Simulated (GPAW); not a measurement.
# ZrO2 (Fm-3m) in GPAW: settings compared

The runs below take ZrO2 through equation of state, with r2SCAN+D3(BJ), AM05, revPBE+D3.

Everything below comes from runs of GPAW 26.7.0. Logs are shortened: lines on timing, memory, paths and dates and some standing lists are left out, and cuts for length are marked. The log counts tension as positive stress, the text compression.

## 1. Starting point

Symmetry: Fm-3m, No. 225, cubic system. Conventional cell: a = 5.090 Å, b = 5.090 Å, c = 5.090 Å, α = 90.00°, β = 90.00°, γ = 90.00°. Zr (site symmetry m-3m) is surrounded by 8 O at 2.20 Å. O (site symmetry -43m) is surrounded by 4 Zr at 2.20 Å.

Measurements of this composition are mostly on another form, of space group No. 14.

## 2. Equation of state, r2SCAN+D3(BJ)

run.py

```python
from ase import Atoms
from ase.calculators.mixing import SumCalculator
from ase.eos import EquationOfState
from ase.io import Trajectory
from ase.units import GPa
from dftd3.ase import DFTD3
from gpaw import GPAW, PW

atoms = Atoms(['Zr', 'O', 'O'],
              cell=[[0.0, 2.5450727058, 2.5450727058],
                    [2.5450727058, 0.0, 2.5450727058],
                    [2.5450727058, 2.5450727058, 0.0]],
              scaled_positions=[[0.0, 0.0, 0.0],
                                [0.75, 0.75, 0.75],
                                [0.25, 0.25, 0.25]],
              pbc=True)

traj = Trajectory('eos.traj', 'w')
volumes, energies = [], []
for x in [0.94, 0.96, 0.98, 1.0, 1.02, 1.04, 1.06]:
    a = atoms.copy()
    a.set_cell(atoms.cell * x**(1 / 3), scale_atoms=True)
    calc = GPAW(mode=PW(800),
                xc='MGGA_X_R2SCAN+MGGA_C_R2SCAN',
                kpts={'size': (7, 7, 7), 'gamma': True},
                occupations={'name': 'fermi-dirac', 'width': 0.05},
                nbands=24,
                convergence={'density': 1e-05, 'energy': 1e-05},
                maxiter=150,
                txt=f'eos-{x:.2f}.txt')
    a.calc = SumCalculator([calc, DFTD3(method='r2scan', damping='d3bj')])
    energies.append(a.get_potential_energy())
    volumes.append(a.get_volume())
    p = -a.get_stress()[:3].mean() / GPa
    calc.write(f'eos-{x:.2f}.gpw')
    traj.write(a)
    print(f'{x:.2f} {volumes[-1]:10.4f} A^3 {energies[-1]:14.6f} eV {p:9.3f} GPa', flush=True)

v0, e0, B = EquationOfState(volumes, energies, eos='birchmurnaghan').fit()
print(f'V0 = {v0:.4f} A^3, E0 = {e0:.6f} eV, B0 = {B / GPa:.2f} GPa')
```

Potentials or basis: GPAW PAW data sets (gpaw-data 1.2.1), pw.

Started as:

```
$ OMP_NUM_THREADS=1 python run.py
```

Output:

```text
__  _  _
 | _ |_)|_||  |
 |__||  | ||/\| - 26.7.0

Input parameters:
  mode=PW(ecut=800.0),
  convergence={'density': 1e-05, 'energy': 1e-05},
  kpts=MonkhorstPack(size=(7, 7, 7), gamma=True),
  maxiter=150,
  nbands=24,
  occupations=Occupations(name='fermi-dirac', width=0.05),
  xc=XC(name='MGGA_X_R2SCAN+MGGA_C_R2SCAN')

Diagonalizing LCAO Hamiltonian
Converting LCAO to pw mode

                   O

           O

       Zr

Atoms  # Å, Bohr magnetons
|   | symbol |        x |        y |        z |    initial magnetic moments |
|---|--------|----------|----------|----------|-----------------------------|
| 0 |     Zr | 0.000000 | 0.000000 | 0.000000 | ( 0.0000,  0.0000,  0.0000) |
| 1 |      O | 3.739677 | 3.739677 | 3.739677 | ( 0.0000,  0.0000,  0.0000) |
| 2 |      O | 1.246559 | 1.246559 | 1.246559 | ( 0.0000,  0.0000,  0.0000) |

Unit cell  # Å
| periodic |        x |        y |        z |  lengths |    angles |
|----------|----------|----------|----------|----------|-----------|
|      yes | 0.000000 | 2.493118 | 2.493118 | 3.525801 | 60.000000 |
|      yes | 2.493118 | 0.000000 | 2.493118 | 3.525801 | 60.000000 |
|      yes | 2.493118 | 2.493118 | 0.000000 | 3.525801 | 60.000000 |

Number of symmetries: 48
Symmetry operations  # r_c * U_cc + t_c -> r_c
|    | kind |            matrix            |
|----|------|------------------------------|
|  0 |  σ   |  1, 0, 0,  1, 0,-1,  1,-1, 0 |
|  1 |  C2  |  1, 0, 0,  1,-1, 0,  1, 0,-1 |
|  2 |  E   |  1, 0, 0,  0, 1, 0,  0, 0, 1 |
|  3 |  σ   |  1, 0, 0,  0, 0, 1,  0, 1, 0 |
|  4 |  C4  |  1, 0,-1,  1, 0, 0,  1,-1, 0 |
|  5 |  S6  |  1, 0,-1,  1,-1, 0,  1, 0, 0 |
|  6 |  σ   |  1, 0,-1,  0, 1,-1,  0, 0,-1 |
|  7 |  C3  |  1, 0,-1,  0, 0,-1,  0, 1,-1 |
|  8 |  S6  |  1,-1, 0,  1, 0, 0,  1, 0,-1 |
|  9 |  C4  |  1,-1, 0,  1, 0,-1,  1, 0, 0 |
| 10 |  C3  |  1,-1, 0,  0,-1, 1,  0,-1, 0 |
| 11 |  σ   |  1,-1, 0,  0,-1, 0,  0,-1, 1 |
| 12 |  σ   |  0, 1, 0,  1, 0, 0,  0, 0, 1 |
| 13 |  C4  |  0, 1, 0,  0, 1,-1, -1, 1, 0 |
| 14 |  C3  |  0, 1, 0,  0, 0, 1,  1, 0, 0 |
| 15 |  S6  |  0, 1, 0, -1, 1, 0,  0, 1,-1 |
| 16 |  C2  |  0, 1,-1,  1, 0,-1,  0, 0,-1 |
| 17 |  σ   |  0, 1,-1,  0, 1, 0, -1, 1, 0 |
| 18 |  S4  |  0, 1,-1,  0, 0,-1,  1, 0,-1 |
| 19 |  C4  |  0, 1,-1, -1, 1, 0,  0, 1, 0 |
| 20 |  C3  |  0, 0, 1,  1, 0, 0,  0, 1, 0 |
| 21 |  σ   |  0, 0, 1,  0, 1, 0,  1, 0, 0 |
| 22 |  S6  |  0, 0, 1,  0,-1, 1, -1, 0, 1 |
| 23 |  C4  |  0, 0, 1, -1, 0, 1,  0,-1, 1 |
| 24 |  S4  |  0, 0,-1,  1, 0,-1,  0, 1,-1 |
| 25 |  C3  |  0, 0,-1,  0, 1,-1,  1, 0,-1 |
| 26 |  C2  |  0, 0,-1,  0,-1, 0, -1, 0, 0 |
| 27 |  S6  |  0, 0,-1, -1, 0, 0,  0,-1, 0 |
| 28 |  S4  |  0,-1, 1,  1,-1, 0,  0,-1, 0 |
| 29 |  C4  |  0,-1, 1,  0, 0, 1, -1, 0, 1 |
| 30 |  C2  |  0,-1, 1,  0,-1, 0,  1,-1, 0 |
| 31 |  σ   |  0,-1, 1, -1, 0, 1,  0, 0, 1 |
| 32 |  C3  |  0,-1, 0,  1,-1, 0,  0,-1, 1 |
| 33 |  S6  |  0,-1, 0,  0, 0,-1, -1, 0, 0 |
| 34 |  S4  |  0,-1, 0,  0,-1, 1,  1,-1, 0 |
| 35 |  C2  |  0,-1, 0, -1, 0, 0,  0, 0,-1 |
| 36 |  C2  | -1, 1, 0,  0, 1, 0,  0, 1,-1 |
| 37 |  S6  | -1, 1, 0,  0, 1,-1,  0, 1, 0 |
| 38 |  S4  | -1, 1, 0, -1, 0, 1, -1, 0, 0 |
| 39 |  C3  | -1, 1, 0, -1, 0, 0, -1, 0, 1 |
| 40 |  S6  | -1, 0, 1,  0, 0, 1,  0,-1, 1 |
| 41 |  C2  | -1, 0, 1,  0,-1, 1,  0, 0, 1 |
| 42 |  C3  | -1, 0, 1, -1, 1, 0, -1, 0, 0 |
| 43 |  S4  | -1, 0, 1, -1, 0, 0, -1, 1, 0 |
| 44 |  C2  | -1, 0, 0,  0, 0,-1,  0,-1, 0 |
| 45 |  i   | -1, 0, 0,  0,-1, 0,  0, 0,-1 |
| 46 |  σ   | -1, 0, 0, -1, 1, 0, -1, 0, 1 |
| 47 |  C2  | -1, 0, 0, -1, 0, 1, -1, 1, 0 |

BZ-sampling:
  Number of BZ points: 343
  Number of IBZ points: 20

  Monkhorst-Pack size: [7, 7, 7]
  Monkhorst-Pack shift: [0, 0, 0]

K-points  # in reciprocal-cell coordinates
|     |                                coordinates |     weight |
|-----|--------------------------------------------|------------|
|   0 | (  0.00000000,   0.00000000,   0.00000000) | 0.00291545 |
|   1 | (  0.14285714,   0.14285714,   0.00000000) | 0.01749271 |
|   2 | (  0.14285714,   0.14285714,   0.14285714) | 0.02332362 |
|   3 | (  0.28571429,   0.14285714,   0.14285714) | 0.03498542 |
|   4 | (  0.28571429,   0.28571429,   0.00000000) | 0.01749271 |
|   5 | (  0.28571429,   0.28571429,   0.14285714) | 0.06997085 |
|   6 | (  0.28571429,   0.28571429,   0.28571429) | 0.02332362 |
|   7 | (  0.42857143,  -0.28571429,  -0.28571429) | 0.03498542 |
|   8 | (  0.42857143,   0.28571429,  -0.42857143) | 0.13994169 |
|   9 | (  0.42857143,   0.28571429,  -0.28571429) | 0.06997085 |
| ... |                                            |            |
|  19 | (  0.42857143,   0.42857143,   0.42857143) | 0.02332362 |

Plane wave coefficients: 1639
Cutoff: 800.0 eV

Spin-components: 1 (collinear spins)
Bands:           24
Projectors:      16
Spin-degeneracy: 2
Datatype:        complex128

Parallelization:
  kpt:    1
  domain: 1
  band:   1

Density:
  Valence electrons: 24.0
  Components: 1
  Grid points: [24 24 24]
  Charge: 0.0  # |e|

Potential:
  Grid points: [24 24 24]

species:
  Zr:
    name:    Zirconium
    Z:       40.0
    valence: 12
    core:    28
    charge:  0.0  # [|e|]
    compensation charges:
      type: gauss
      rc: 0.40  # [Å]
      lmax: 2
    cutoffs:
      filter: 2.39  # [Å]
      core: 1.59  # [Å]
    projectors
    | kind |    occ | energy [eV] | rcut [Å] |
    |------|--------|-------------|----------|
    |   4s |  2.000 |     -54.478 |    1.323 |
    |   5s |  2.000 |      -4.438 |    1.323 |
    |   4p |  6.000 |     -32.467 |    1.334 |
    |   5p |  0.000 |      -1.470 |    1.334 |
    |   4d |  2.000 |      -3.600 |    1.244 |
    |    d |        |      23.611 |    1.244 |

    Using partial waves for Zr as LCAO basis

  O:
    name:    Oxygen
    Z:       8.0
    valence: 6
    core:    2
    charge:  0.0  # [|e|]
    compensation charges:
      type: gauss
      rc: 0.21  # [Å]
      lmax: 2
    cutoffs:
      filter: 1.17  # [Å]
      core: 0.83  # [Å]
    projectors
    | kind |    occ | energy [eV] | rcut [Å] |
    |------|--------|-------------|----------|
    |   2s |  2.000 |     -23.961 |    0.688 |
    |   2p |  4.000 |      -9.029 |    0.598 |
    |    s |        |       3.251 |    0.688 |
    |    p |        |      18.182 |    0.598 |
    |    d |        |       0.000 |    0.619 |

    Using partial waves for O as LCAO basis

Reference energy: -101975.275837  # eV

eigensolver:
  PPCG
  Converge bands: occupied
  niter=2

density mixing:
  MSR1-Mixer
  Pratt-step length: 0.05
  Maximum mixing coefficient: 0.75
  Old densities: 10
  SVD Regularization: 0.005
  Good broyden scale: 1.0
  Trust region scale: 1.0
  Backstep threshold: 4.0
  History deletion threshold: 6.0
  Fourier metric: weight=20.0, sigma=0.015

occupation numbers:
  Fermi-Dirac:
    width: 0.0500  # eV

poisson solver:
  ecut: 6400.0  # eV

xc functional:
  name: MGGA_X_R2SCAN+MGGA_C_R2SCAN with 2 nearest neighbor stencil

convergence criteria:
- Maximum integral of absolute [dens]ity change: 1e-05 electrons / valence electron
- Maximum [total energy] change in last 3 cyles: 1e-05 eV / valence electron
- Maximum integral of absolute [eigenst]ate change: 4e-08 eV^2 / valence electron
maximum number of iterations: 150

SCF iterations
|iter     | |      energy | eigst |  dens |
|---------|-|-------------|-------|-------|
|iter:   1| |  -55.446916 | +0.12 |       |
|iter:   2| |  -45.002224 | -1.19 | -0.81 |
|iter:   3| |  -42.942541 | -0.34 | -0.84 |
|iter:   4| |  -42.123856 | -1.32 | -1.15 |
|iter:   5| |  -42.132513 | -2.44 | -1.65 |
|iter:   6| |  -42.123382 | -3.15 | -2.14 |
|iter:   7| |  -42.123401 | -4.74 | -3.09 |
|iter:   8| |  -42.123407c| -6.05 | -3.68 |
|iter:   9| |  -42.123407c| -7.21 | -4.39 |
|iter:  10| |  -42.123407c| -8.20c| -5.35c|

Converged in 10 steps
Energy contributions relative to reference atoms: (reference = -101975.275837)

Energy contributions:
  Kinetic:          31.458365
  Coulomb:         -32.659024
  Zero:              0.451376
  External:          0.000000
  Xc:              -41.374124
  Entropy:          -0.000000
  Spinorbit:         0.000000
  ----------------------------
  Free energy:     -42.123407
  Extrapolated:    -42.123407

dipole moment: (-18.232030, -18.232030, -18.232030)  # |e|*Ang

Fermi level: 11.288
Eigenvalues  # (at kpt = [0.000, 0.000, 0.000])
| band index |      eig [eV] | occ [0-2] |
|------------|---------------|-----------|
|          0 |       -40.661 |     2.000 |
|        ... |               |           |
|          4 |       -10.852 |     2.000 |
|          5 |        -8.101 |     2.000 |
|          6 |         2.924 |     2.000 |
|          7 |         2.924 |     2.000 |
|          8 |         2.924 |     2.000 |
|          9 |         8.041 |     2.000 |
[... 8 lines left out ...]
|         18 |        24.398 |     0.000 |
|         19 |        24.398 |     0.000 |
|        ... |               |           |
|         23 |        34.457 |     0.000 |

Gap: 4.181 eV
Transition (v -> c):
  (s=0, k=15, n=11, [0.43, 0.43, -0.14]) -> (s=0, k=0, n=12, [0.00, 0.00, 0.00])
Direct/indirect transitions are different
Direct gap: 4.651 eV
Transition at: (s=0, k=0, n=11, [0.00, 0.00, 0.00])

Stress tensor  # eV/Ang^3
|         x |         y |         z |
|-----------|-----------|-----------|
| -0.100535 | -0.000000 | -0.000000 |
| -0.000000 | -0.100535 |  0.000000 |
| -0.000000 |  0.000000 | -0.100535 |

# Writing to eos-0.94.gpw (mode='')
```

Wall time 6.4 min (1 thread of Arm Neoverse V1, shared host); peak memory 0.89 GiB.

Results:

```yaml
Equilibrium_volume: "10.85 Å³/atom (rough: see the caveat)"
Bulk_modulus: 260 GPa (rough)
```

Energy against volume, from the lowest point:
```
volume (Å³/atom)  energy (meV/atom)
          10.331              21.73
          10.551               6.71
          10.770               0.00
          10.990               0.83
          11.210               8.44
          11.430              22.15
          11.650              41.30
```

Caveat: the PAW data sets were made with another functional, which shifts forces and pressure a little.

[end of part 1 of 3]
